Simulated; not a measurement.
The system is YN.

```
Y N
1.0
     0.00000    2.43850    2.43850
     2.43850    0.00000    2.43850
     2.43850    2.43850    0.00000
Y N
1 1
Direct
  0.00000 0.00000 0.00000
  0.50000 0.50000 0.50000
```

* Program: an electronic-structure code
* Task: relaxation of cell and atoms
* Functional: RPBE
* Potentials or basis: built-in PAW
* Cutoff: 420 eV (not typed: the program's choice for these potentials)
* k mesh: 9 × 9 × 9
* Occupations: fermi-dirac, width 0.05 eV
* Spin: no spin polarisation

At the start: volume 14.50 Å³/atom.

Problem. Where does the relaxation end?

Solution. It ends after 7 steps and the volume is 15.07 Å³/atom (+3.9 %); space group Fm-3m (No. 225, to 0.05 Å).

Step by step:
```csv
step,energy change (eV),largest force (eV/Å),volume (Å³)
1,0.0000,0.0000,29.00
2,0.0032,0.0000,31.29
3,-0.0191,0.0000,30.18
4,-0.0193,0.0000,30.11
5,-0.0214,0.0000,30.11
6,-0.0214,0.0000,30.13
7,-0.0214,0.0000,30.13
```

Final structure:
```
Y N
1.0
     0.00000    2.46988    2.46988
     2.46988    0.00000    2.46988
     2.46988    2.46988    0.00000
Y N
1 1
Direct
  0.00000 0.00000 0.00000
  0.50000 0.50000 0.50000
```

Caveat: the plane-wave basis is chosen anew once the cell has moved, so the energies of steps on either side of that aren't comparable; the PAW data sets come from PBE, with cores solved anew for the run's functional, which leaves a small shift of forces and pressure.

Time and hardware: the RPBE cell relaxation behind this (2 atoms in its input) took 3.3 s (wall time) on 2 threads of Arm Neoverse V2, with a peak memory of 0.29 GiB. Command: `dft run input.yaml --threads 2 --pin off --max-ram 5632MiB --backend cpu --events-out ev --progress --plain --runs-dir out`. The host was shared, and the program was a development build.
